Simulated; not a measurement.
# Relaxing CoGe₂

Theory: DFT PBE, scalar-relativistic, plane waves, PAW.

The start is a database structure of CoGe₂, space group Cmce (No. 64).

The final relaxation ran on this input, with the default PAW datasets:

```yaml
crystal:
  lattice:
    - [5.4752398355, -2.8330198087, 0.0]
    - [5.4752398355, 2.8330198087, 0.0]
    - [0.0, 0.0, 5.6733343072]
  atoms:
    - { symbol: Co, position: [0.6159834382, 0.6159834382, 0.0] }
    - { symbol: Co, position: [0.1159834382, 0.1159834382, 0.5] }
    - { symbol: Co, position: [0.3840165618, 0.3840165618, 0.0] }
    - { symbol: Co, position: [0.8840165618, 0.8840165618, 0.5] }
    - { symbol: Ge, position: [0.6585869862, 0.3414130138, 0.6584771801] }
    - { symbol: Ge, position: [0.3414130138, 0.6585869862, 0.3415228199] }
    - { symbol: Ge, position: [0.8414130138, 0.1585869862, 0.1584771801] }
    - { symbol: Ge, position: [0.1585869862, 0.8414130138, 0.8415228199] }
    - { symbol: Ge, position: [0.0002510569, 0.4997489431, 0.75] }
    - { symbol: Ge, position: [0.4997489431, 0.0002510569, 0.25] }
    - { symbol: Ge, position: [0.9997489431, 0.5002510569, 0.25] }
    - { symbol: Ge, position: [0.5002510569, 0.9997489431, 0.75] }
basis:
  ecutwfc: 420
kpoints:
  mp_grid: { grid: [8, 8, 8] }
hamiltonian:
  xc: pbe
scf:
  occupations: { method: gaussian, width: 0.1 }
output:
  forces: true
  stress: true
  eigenvalues: true
relax:
  adjacent_minimum: "off"
  f_tol: 0.01
  max_steps: 80
  cell: { stress_tol: 0.05 }
```

Launched as:

```bash
dft run input.yaml --threads 4 --pin off --max-ram 10240MiB --backend cpu --events-out ev --progress --plain --runs-dir out
```

Time: 86 s on 4 threads of Intel(R) Xeon(R) Platinum 8488C (Sapphire Rapids), on a shared host, peak memory 1.8 GiB.

End of the output:

```
SCF converged after 6 iterations
Free energy (F): -54866.218368 eV
Harris-Foulkes:  -54866.218368 eV  (|F-HF|=7.28e-12)
Internal energy: -54866.193983 eV  (E = F + TS)
E sigma→0 (E₀):  -54866.206176 eV
Entropy (-TS):   -0.024385 eV (-2.032 meV/atom)
Fermi energy:    14.155016 eV
--- Per-component energies (eV) ---
  E_band       = -1811.304362
  E_kinetic    = 2722.921483
  E_local      = -29969.492316  (includes V_loc(G=0)·N_el)
  E_nonlocal   = 5173.620574
  E_hartree    = 13040.488852
  E_xc         = -1246.398592
  E_vxc        = -1346.101071  (∫ρ·V_xc dr)
  E_paw        = -22228.319102  (= ΣΔE_a)
  E_vpaw       = -4473.233012  (= ΣTr[D̂ρ^β])
  E_aug_tail   = 0.002802  (compensation charges beyond the density's cutoff)
  E_ewald      = -22359.017684
  E_smearing   = -0.024385  (= −TS)
  E_closure    =  0.000000  (closes the sum)
  Σ components = -54866.218368   (vs F -54866.218368, Δ=0.00e0)
--- Forces (eV/Å), atoms counted from 1 ---
  atom   1  Co     0.00136761     0.00000000     0.00000000
  atom   2  Co     0.00136761     0.00000000     0.00000000
  atom   3  Co    -0.00136761     0.00000000     0.00000000
  atom   4  Co    -0.00136761     0.00000000     0.00000000
  atom   5  Ge     0.00000000     0.00212593    -0.00021567
  atom   6  Ge     0.00000000    -0.00212593     0.00021567
  atom   7  Ge     0.00000000    -0.00212593    -0.00021567
  atom   8  Ge     0.00000000     0.00212593     0.00021567
  atom   9  Ge     0.00000000    -0.00629265     0.00000000
  atom  10  Ge     0.00000000     0.00629265     0.00000000
  atom  11  Ge     0.00000000     0.00629265     0.00000000
  atom  12  Ge     0.00000000    -0.00629265     0.00000000
  max |Σ_I F_I| component: 6.94e-18 eV/Å
--- Stress (GPa, compression-positive) ---
        0.029884       0.000000       0.000000
        0.000000       0.009474       0.000000
        0.000000       0.000000      -0.017574
  P = ⅓ Tr σ = 0.0073 GPa (0.073 kbar)
--- Relaxed structure (3 steps of the walk, 3 accepted, 1 SCFs on fresh bases) ---
  F+E_penalty+E_count = -54866.21836805 eV   max|allowed force component| = 6.293e-3 eV/Å   (the final SCF, on the basis selected at the relaxed cell)
  cell:  # Å, volume = 175.6995 Å³
    - [5.458541, -2.835834, 0.0]
    - [5.458541, 2.835834, 0.0]
    - [0.0, 0.0, 5.675226]
  atoms:
    - { symbol: Co, position: [0.616682, 0.616682, 0.000000] }
    - { symbol: Co, position: [0.116682, 0.116682, 0.5] }
    - { symbol: Co, position: [0.383318, 0.383318, 0.000000] }
    - { symbol: Co, position: [0.883318, 0.883318, 0.5] }
    - { symbol: Ge, position: [0.658730, 0.341270, 0.658636] }
    - { symbol: Ge, position: [0.341270, 0.658730, 0.341364] }
    - { symbol: Ge, position: [0.841270, 0.158730, 0.158636] }
    - { symbol: Ge, position: [0.158730, 0.841270, 0.841364] }
    - { symbol: Ge, position: [0.001293, 0.498707, 0.75] }
    - { symbol: Ge, position: [0.498707, 0.001293, 0.25] }
    - { symbol: Ge, position: [0.998707, 0.501293, 0.25] }
    - { symbol: Ge, position: [0.501293, 0.998707, 0.75] }
```

Absolute energies hang on the potentials; compare differences alone.

The result has space group Cmce (No. 64). Co is coordinated by 8 Ge at 2.47–2.49 Å and 1 Co at 2.55 Å; Ge on Wyckoff site f (4 atoms of the primitive cell) is coordinated by 4 Co at 2.49 Å, 1 Ge at 2.55 Å, 2 Ge at 2.83 Å and 4 Ge at 3.02 Å; around Ge on Wyckoff site e (4 atoms of the primitive cell) lie 4 Co at 2.47–2.48 Å and 6 Ge at 2.83–2.84 Å.

Against the elements it lies at -0.15 eV/atom. The zero of energy is the elements' standard structures at the same level; no fitted shifts are applied.

The k mesh leaves about 4 meV/atom of noise in metals.

Symmetry constrained the relaxation, so the result can be a saddle point.